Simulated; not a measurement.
Runs of the program on CaSe. Symmetry: Fm-3m, No. 225, cubic system. The conventional cell has a = 5.912 Å, b = 5.912 Å, c = 5.912 Å, α = 90.00°, β = 90.00°, γ = 90.00°. Se (site symmetry m-3m) has 6 Ca at 2.96 Å as nearest neighbours. Ca (site symmetry m-3m) has 6 Se at 2.96 Å as nearest neighbours.

| task | level | potentials or basis | k mesh | cutoff (eV) | basis error allowed | gap on the mesh (eV) | pressure (GPa) |
| --- | --- | --- | --- | --- | --- | --- | --- |
| band structure | LDA | all-electron LAPW, scalar-relativistic | 8 × 8 × 8 | 170 | 0.001 eV/atom | (b) | -3.1 |
| band structure | r2SCAN | all-electron LAPW, scalar-relativistic | 8 × 8 × 8 | 171 | 0.001 eV/atom | 2.49 | 0.6 |
| single point | HSE06 | all-electron PAW datasets made for the crystal | 6 × 6 × 6 | 250 | - | 2.97 | 0.8 |
| single point | PBE0 | all-electron PAW datasets made for the crystal | 6 × 6 × 6 | 250 | - | (a) | 0.8 |

Alike in all rows: no spin polarisation; cell as given; smearing fermi-dirac 0.05 eV.

Question: Fill in the values left out.

Answer: (a) 3.65; (b) 1.87.

A k mesh can miss the band edges, and the runs leave out spin-orbit coupling on Se.

The runs don't all hold the same shells in valence.

Runs at the PBE level aren't shown here.

Wall time of the runs with 2 atoms in the input: LDA band structure, 7.9 s; r2SCAN band structure, 19 s; PBE0 single point, 80 s; HSE06 single point, 91 s. They ran on one thread of AMD EPYC 7R43 (Zen 3). The times give a sense of scale, and aren't a controlled comparison. The hosts were shared with other jobs. The program was a development build.
